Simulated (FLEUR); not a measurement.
# TiNi: band structure with r2SCAN

Crystal: TiNi.

```
CELL_PARAMETERS angstrom
2.98807 0.00000 0.00000
0.00000 2.98807 0.00000
0.00000 0.00000 2.98807
ATOMIC_POSITIONS crystal
Ni 0.00000 0.00000 0.00000
Ti 0.50000 0.50000 0.50000
```

The cell comes from a database or a generator and needn't be the stable form of this composition.

```
Program                  : FLEUR MaX-R8.1 (later development tree)
Task                     : band structure
Functional               : r2SCAN
Potentials or basis      : all-electron
Basis                    : FLAPW
Kmax                     : 4.34 1/bohr
k mesh                   : 9 × 9 × 9
Occupations              : fermi-dirac, width 0.05 eV
Spin                     : collinear spin, ferromagnetic start
Starting moments         : [1.0, 1.001] μB
Gmax                     : 13.4 1/bohr
Muffin-tin radii         : Ni 2.26, Ti 2.26 bohr
lmax                     : Ni 9, Ti 9
lnonsphr                 : Ni 9, Ti 9
Local orbitals a species : Ni 5, Ti 5
Max iterations           : 80
Mixing factor            : 0.05
Mixer                    : Anderson
Mixer history            : 30
Density convergence      : 0.0001 me/bohr^3
```

| Item | Value |
| --- | --- |
| Band gap along the path | none (metal or under the smearing width) |
| Net moment | 0.56 μB per cell |
| Site moments | Ni +0.21; Ti +0.28 μB |
| Valence electrons inside the program's atomic spheres | Ni 17.11; Ti 10.04 (radii Ni 2.26, Ti 2.26 bohr) |

Levels at the corners of the path, in eV from the Fermi level:
Spin up:
```tsv
point	band 11	band 12	band 13	band 14	band 15	band 16	band 17	band 18	band 19	band 20
Γ	-4.28	-2.15	-2.15	-2.15	0.27	0.27	2.59	2.59	2.59	8.93
X	-3.11	-2.27	-2.27	-1.84	-0.93	-0.88	0.56	0.56	2.22	3.82
M	-2.95	-2.95	-1.60	-0.98	0.22	0.22	0.83	2.27	2.27	3.03
Γ	-4.28	-2.15	-2.15	-2.15	0.27	0.27	2.59	2.59	2.59	8.93
R	-3.06	-2.40	-2.40	-2.40	-1.57	-1.57	3.10	3.10	6.45	8.13
X	-3.11	-2.27	-2.27	-1.84	-0.93	-0.88	0.56	0.56	2.22	3.82
M	-2.95	-2.95	-1.60	-0.98	0.22	0.22	0.83	2.27	2.27	3.03
R	-3.06	-2.40	-2.40	-2.40	-1.57	-1.57	3.10	3.10	6.45	8.13
```
Spin down:
```csv
point,band 13,band 14,band 15,band 16,band 17,band 18
Γ,-2.02,-2.02,0.80,0.80,2.88,2.88
X,-2.16,-1.73,-0.45,-0.42,0.84,0.84
M,-1.06,-0.52,0.34,0.34,1.21,2.54
Γ,-2.02,-2.02,0.80,0.80,2.88,2.88
R,-2.22,-2.22,-1.03,-1.03,3.57,3.57
X,-2.16,-1.73,-0.45,-0.42,0.84,0.84
M,-1.06,-0.52,0.34,0.34,1.21,2.54
R,-2.22,-2.22,-1.03,-1.03,3.57,3.57
```

Core levels (eV from the Fermi level):
```
atom                                                   levels
1 Ni  1s1/2 -8203.4, 2s1/2 -973.8, 2p1/2 -848.1, 2p3/2 -830.6
2 Ti  1s1/2 -4863.8, 2s1/2 -532.2, 2p1/2 -443.1, 2p3/2 -437.4
```

It took 2.4 min on 1 thread of Arm Neoverse V2 (shared host), peak memory 0.12 GiB.

Caveat: the meta-GGA is that of a development version, with a GGA for the radial functions and cores and without core tails.
